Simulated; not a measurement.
**Which way does KBr + CsCl ⇌ KCl + CsBr run?**

Plane-wave DFT with scalar-relativistic PAW potentials, cutoff 420 eV, Γ-centred meshes chosen by cell and gap, Gaussian smearing with energies taken to zero width. Every cell was relaxed (cell and atoms) in a run of its own, within the symmetry of its start. Functional: PBEsol.

Total energies hold large constants for each element; a whole number of eV per atom of each element is taken off below, which cancels in a balanced reaction.

| compound | lowest structure computed | structures tried | V (Å³/atom) | gap on mesh (eV) | E (eV per formula unit, common shift removed) |
| --- | --- | --- | --- | --- | --- |
| KBr | Fm-3m | 2 | 35.12 | 4.34 | -3.9842 |
| CsCl | Fm-3m | 2 | 41.03 | 4.89 | -3.5473 |
| KCl | Fm-3m | 2 | 30.41 | 5.10 | -3.7412 |
| CsBr | Fm-3m | 2 | 46.41 | 4.34 | -3.8404 |

**Question.** Work out the reaction energy at 0 K.

**Answer.** ΔE = E(KCl) + E(CsBr) − E(KBr) − E(CsCl) = -0.050 eV, or -4.8 kJ per mole of reaction (-12.5 meV/atom). The right side is lower: K takes Cl and Cs takes Br. The smaller cation ends with the smaller anion, the pairing that gives the greater sum of ionic lattice energies, which go as 1/(r₊ + r₋). The margin is under 15 meV/atom, within the error of the functional, so another functional could turn the sign. All four are computed as solids; where they are solids at ordinary conditions entropy changes little. A lower structure that wasn't tried would shift the value, and mixed crystals may lie lower than either side. This functional puts CsCl lowest in Fm-3m, which isn't its usual phase at room temperature. This functional puts CsBr lowest in Fm-3m, which isn't its usual phase at room temperature.

Spin-orbit coupling is left out, which matters for the bands of heavy elements.

Run times: 4 timed runs behind this (PBEsol cell relaxation; inputs of 2 to 6 atoms) needed 1.4 to 9.2 s of wall time each, on 1 to 4 threads of various Arm Neoverse and Intel Xeon processors (where recorded). Some hosts were shared with other jobs. The program was a development build.
